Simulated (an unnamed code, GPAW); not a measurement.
TaF3: 7 runs at one level of theory

```
CELL_PARAMETERS angstrom
3.90120 0.00000 0.00000
0.00000 3.90120 0.00000
0.00000 0.00000 3.90120
ATOMIC_POSITIONS crystal
Ta 0.00000 0.00000 0.00000
F 0.00000 0.00000 0.50000
F 0.00000 0.50000 0.00000
F 0.50000 0.00000 0.00000
```

Alike in all runs: task single point; functional PBE; k mesh 7 × 7 × 7; occupations fermi-dirac, width 0.05 eV; no spin polarisation; no spin-orbit coupling. Pressure is positive in compression and, in plane waves, holds the error of the finite cutoff, which the unnamed code's Pulay term estimates and takes out.

```csv
program and potentials,plane-wave cutoff (eV),notes,pressure (GPa)
"unnamed code, unnamed-code PAW (files of its older set among them)",1050,12 valence electrons an atom on average,25.73
"unnamed code, PseudoDojo standard (PBE files)",1143,8.5 valence electrons an atom on average,24.74
"unnamed code, PseudoDojo stringent (PBE files)",1796,12 valence electrons an atom on average; Pulay term of +0.03 GPa included,25.00
"unnamed code, unnamed-code NC",1320,12 valence electrons an atom on average,25.65
"GPAW, GPAW PAW data sets (gpaw-data 1.2.1)",800,8.5 valence electrons an atom on average,?
"unnamed code, SPMS NC",1007,8.5 valence electrons an atom on average; Pulay term of +0.28 GPa included,24.78
"unnamed code, JTH PAW",1500,8.5 valence electrons an atom on average; Pulay term of +0.05 GPa included,25.54
```

Problem. Estimate from the other rows what the run with GPAW, GPAW PAW data sets (gpaw-data 1.2.1) gave.

Solution. Pressure 24.76 GPa. The other rows, which needn't bracket it: pressure 24.74 to 25.73.

Wall-clock times with 4 atoms in the input: PBE single point in the unnamed code (6 runs), 4.3 to 9.8 s each on 2 threads. They ran on Arm Neoverse V1. The hosts were shared, so the times are rough. The unnamed code was a development build.
